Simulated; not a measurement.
## TiRu: frozen-core PAW against all-electron methods

```xyz
2
Lattice="3.0696 0.0000 0.0000 0.0000 3.0696 0.0000 0.0000 0.0000 3.0696" Properties=species:S:1:pos:R:3 pbc="T T T"
Ti    0.0000    0.0000    0.0000
Ru    1.5348    1.5348    1.5348
```

Atoms are numbered in the order listed.

The conventional cell has a = 3.070 Å, b = 3.070 Å, c = 3.070 Å, α = 90.00°, β = 90.00°, γ = 90.00°. Ti (atom 1) has 8 Ru at 2.66 Å as nearest neighbours. Ru (atom 2) is surrounded by 8 Ti at 2.66 Å.

The cell is the one relaxed in the Materials Project (mp-592), not relaxed further here; entries there can be hypothetical.

All numbers are computed: DFT, PBEsol, PAW with the program's default frozen-core files, scalar-relativistic; DFT, PBEsol, all-electron PAW with datasets made for the crystal, scalar-relativistic; DFT, PBEsol, all-electron LAPW, scalar-relativistic.

For PAW: a Γ-centred 11×11×11 k mesh, Fermi–Dirac smearing of 0.05 eV, cutoff 420 eV, no spin polarisation; the PAW files were made with PBE, and the program remakes their frozen cores for this functional. The crystal-made all-electron datasets (AE datasets) take a cutoff of 300 eV at this cell. LAPW targets a basis error of 0.25 meV/atom. The runs share mesh, smearing and spin set-up. Plane-wave (PAW) pressures include the program's estimate of the Pulay term.

Stress and pressure are positive in compression.

Levels count from the Fermi level.

```json
{"quantity": "pressure (GPa)", "PAW": "-5.14", "AE datasets": "-5.17", "LAPW": "-5.17"}
{"quantity": "highest filled level at X (eV)", "PAW": "-0.505", "AE datasets": "-0.505", "LAPW": "-0.505"}
{"quantity": "lowest empty level at X (eV)", "PAW": "0.686", "AE datasets": "0.686", "LAPW": "0.685"}
{"quantity": "highest filled level at M (eV)", "PAW": "-3.042", "AE datasets": "-3.042", "LAPW": "-3.042"}
{"quantity": "lowest empty level at M (eV)", "PAW": "0.504", "AE datasets": "0.506", "LAPW": "0.506"}
{"quantity": "highest filled level at Γ (eV)", "PAW": "-1.455", "AE datasets": "-1.454", "LAPW": "-1.454"}
{"quantity": "lowest empty level at Γ (eV)", "PAW": "1.542", "AE datasets": "1.544", "LAPW": "1.544"}
```

PAW's pressure differs from the LAPW value by +0.03 GPa.

Cost: 3 timed runs behind this (inputs of 2 atoms) needed 16 to 33 s of wall time each, on one thread (processor not recorded). Launch command: `dft run input.yaml --threads 1 --pin off --max-ram 2048MiB --backend cpu --events-out ev --progress --plain --runs-dir out`. The program was a development build.
